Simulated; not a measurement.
The calculation used DFT PBE, scalar-relativistic, plane waves, PAW. Settings: cutoff 420 eV, Γ-centred meshes spaced at most about 0.3 Å⁻¹, and about 0.25 Å⁻¹ or finer for metals (2π included), Gaussian smearing. No spin polarisation.

All energies are static (0 K, no zero-point motion).

Two relaxed structures of GeP₃:

A.

```yaml
crystal:
  lattice:
    - [1.76552, 1.01933, 6.60578]
    - [-1.76552, 1.01933, 6.60578]
    - [0.00000, -2.03865, 6.60578]
  atoms:
    - { symbol: Ge, position: [0.61210, 0.61210, 0.61210] }
    - { symbol: P, position: [0.11386, 0.11386, 0.11386] }
    - { symbol: P, position: [0.88542, 0.88542, 0.88542] }
    - { symbol: P, position: [0.38863, 0.38863, 0.38863] }
```

B.

```yaml
crystal:
  lattice:
    - [-2.53235, 2.53235, 5.02715]
    - [2.53235, -2.53235, 5.02715]
    - [2.53235, 2.53235, -5.02715]
  atoms:
    - { symbol: Ge, position: [0.50000, 0.50000, 0.00000] }
    - { symbol: Ge, position: [0.25000, 0.75000, 0.50000] }
    - { symbol: P, position: [0.75778, 0.75778, 0.00000] }
    - { symbol: P, position: [0.24222, 0.24222, 0.00000] }
    - { symbol: P, position: [0.99222, 0.49222, 0.50000] }
    - { symbol: P, position: [0.50778, 0.00778, 0.50000] }
    - { symbol: P, position: [0.00000, 0.00000, 0.00000] }
    - { symbol: P, position: [0.75000, 0.25000, 0.50000] }
```

Problem. Which form is favoured at zero pressure, and by what margin per atom?

Solution. A is lower, by 38 meV/atom. A has space group R3m (No. 160), 17.8 Å³/atom and no gap on its mesh; B has space group I4_1/amd (No. 141), 16.1 Å³/atom and no gap. Counting P atoms around Ge (those within 1.25 times the shortest such distance or 1.15 times the sum of covalent radii), A has Ge 3 and B has Ge 6. A holds P–P nets (shortest 2.35 Å); B holds P–P bonds in all directions (shortest 2.44 Å). Even the lower one lies +0.09 eV/atom against the reference forms of the elements (uncorrected), so neither is stable at this level. Both come from invented guesses. The lowest form computed isn't among them: it has space group R-3m (No. 166), 18.4 Å³/atom, is reached from a cell as deposited in COD and lies 100 meV/atom below the best shown.

No dispersion correction is applied, so the spacing and binding between layers, chains or molecules are poorly described (R3m), and this can change margins and order among such cells. In R3m an odd number of electrons in the primitive cell allows no gap without spin; a larger cell or a magnetic state could open one. Cells relaxed within their symmetry can be saddle points. Some structure types and database cells were kept out of the candidates from the start, so a known form may be missing.
